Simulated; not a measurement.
Cell and atoms are relaxed with the symmetry kept. Start:

```
Tl Br
1.0
     0.00000    3.34204    3.34204
     3.34204    0.00000    3.34204
     3.34204    3.34204    0.00000
Tl Br
1 1
Direct
  0.00000 0.00000 0.00000
  0.50000 0.50000 0.50000
```

Computed with DFT PBE+D3(BJ), scalar-relativistic, plane waves, PAW.

Cutoff 420 eV; k points 8×8×8 on the computed 2-atom cell (Γ-centred); Gaussian smearing, width 0.02 eV; no spin polarisation.

Problem. What does it relax to?

Solution. The volume rises by 1.59 Å³/atom to 38.92 Å³/atom, and the energy falls by 10.0 meV/atom. Final structure:
```yaml
crystal:
  lattice:
    - [0.00000, 3.38876, 3.38876]
    - [3.38876, 0.00000, 3.38876]
    - [3.38876, 3.38876, 0.00000]
  atoms:
    - { symbol: Tl, position: [0.00000, 0.00000, 0.00000] }
    - { symbol: Br, position: [0.50000, 0.50000, 0.50000] }
```

Spin–orbit coupling is left out, which can shift energies with elements as heavy as these. An atom lies near a switch of its D3 coefficient C6 between reference coordination numbers, so the dispersion energy changes steeply there and can make or shift the minimum.

This rock-salt form isn't the usual stable structure of the compound.

A run of the PBE+D3(BJ) cell relaxation behind this (2 atoms in its input) took 28 s of wall time on one thread of Intel Xeon Platinum 8488C (Sapphire Rapids). Command: `dft run input.yaml --threads 1 --pin off --max-ram 2560MiB --backend cpu --events-out ev --progress --plain --runs-dir out`. The host was shared with other jobs. The program was a development build.
